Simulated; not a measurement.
TiP under changes of volume

One of the cells (18.905 Å³/atom); the others are scaled copies at fixed shape and fractional positions:

```
Ti P
1.0
     4.23391    0.00000    0.00000
    -2.11696    3.66667    0.00000
     0.00000    0.00000    4.87092
Ti P
2 2
Cartesian
  0.0000 2.4444 1.2177
  2.1170 1.2222 3.6532
  2.1170 1.2222 1.2177
  0.0000 2.4444 3.6532
```

The cell comes from a database or a generator and needn't be the stable form of this composition.

```yaml
Program: an electronic-structure code
Functional: PBE
Potentials_or_basis: built-in PAW
Cutoff: "420 eV (not typed: the program's choice for these potentials)"
k_mesh: 7 × 7 × 6
Occupations: fermi-dirac, width 0.05 eV
Spin: no spin polarisation
```

| volume (Å³/atom) | energy over the lowest point (meV/atom) | pressure (GPa) |
| --- | --- | --- |
| 17.770 | ? | ? |
| 18.148 | 10.65 | 4.7 |
| 18.526 | 2.57 | 2.2 |
| 18.905 | 0.00 | 0.0 |
| 19.283 | 2.41 | -2.0 |
| 19.661 | 9.31 | -3.8 |
| 20.039 | 20.29 | -5.4 |

**Question.** What does the run at 17.770 Å³/atom give?

**Answer.** Energy over the lowest point 24.81 meV/atom; pressure 7.4 GPa.

Worked out: A Birch-Murnaghan fit of order 3 (a polynomial in V^(-2/3)) to the other rows has its minimum at 18.90 Å³/atom with B0 = V·E''(V) = 105 GPa and B' = 4.0 at fixed shape and positions, which overstates the stiffness. It gives 24.81 meV/atom at 17.770 Å³/atom, against the run's 24.81, and -dE/dV = 7.4 GPa, against 7.4.

Energies are extrapolated to zero smearing.

Time and hardware: 7 timed runs behind this (PBE single point; inputs of 4 atoms) took 1.4 to 2.1 s of wall time each (median 1.6 s), on 2 threads of Intel Xeon Platinum 8259CL (Skylake/Cascade Lake). Launch command: `dft run input.yaml --threads 2 --pin off --max-ram 5120MiB --backend cpu --events-out ev --progress --plain --runs-dir out`. The hosts were shared, and the program was a development build.
